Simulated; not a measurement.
YN:

```
CELL_PARAMETERS angstrom
0.00000 2.64799 2.64799
2.64799 0.00000 2.64799
2.64799 2.64799 0.00000
ATOMIC_POSITIONS crystal
Y 0.00000 0.00000 0.00000
N 0.25000 0.25000 0.25000
```

The cell comes from a database or a generator and needn't be the stable form of this composition.

Program: an electronic-structure code. Alike in all runs: task band structure; potentials or basis built-in PAW; cell as given.

Problem. Order these runs on this cell by their pressure, lowest first.
A. level r2SCAN; spin off; k mesh 8 × 8 × 8; cutoff (eV) 500; smearing fixed; level r2scan; run kind scf
B. level PBEsol; spin off; k mesh 9 × 9 × 9; cutoff (eV) 420; smearing fermi-dirac 0.05 eV; points for each segment of the path 14
C. level LDA; spin SOC, no magnetisation; k mesh 7 × 7 × 7; cutoff (eV) 420; smearing fermi-dirac 0.05 eV; points for each segment of the path 14
D. level BLYP; spin off; k mesh 9 × 9 × 9; cutoff (eV) 420; smearing fermi-dirac 0.05 eV; points for each segment of the path 14

Solution. C (-7.1 GPa), B (-4.4 GPa), A (-1.9 GPa), D (2.2 GPa).

Caveats: the PAW data sets come from PBE, with cores solved anew for the run's functional, which leaves a small shift of forces and pressure; the potentials were made for another functional, which shifts forces and pressure (some runs).

Not every run made on this cell is shown here.

Wall times with 2 atoms in the input: r2SCAN band structure, 1.8 s; BLYP band structure, 2.5 s; PBEsol band structure, 2.9 s; LDA band structure with spin-orbit coupling, 8.9 s. They ran on 2 threads of various AMD EPYC and Arm Neoverse processors. Each time covers all that its run computed. The hosts were shared with other jobs. The program was a development build.
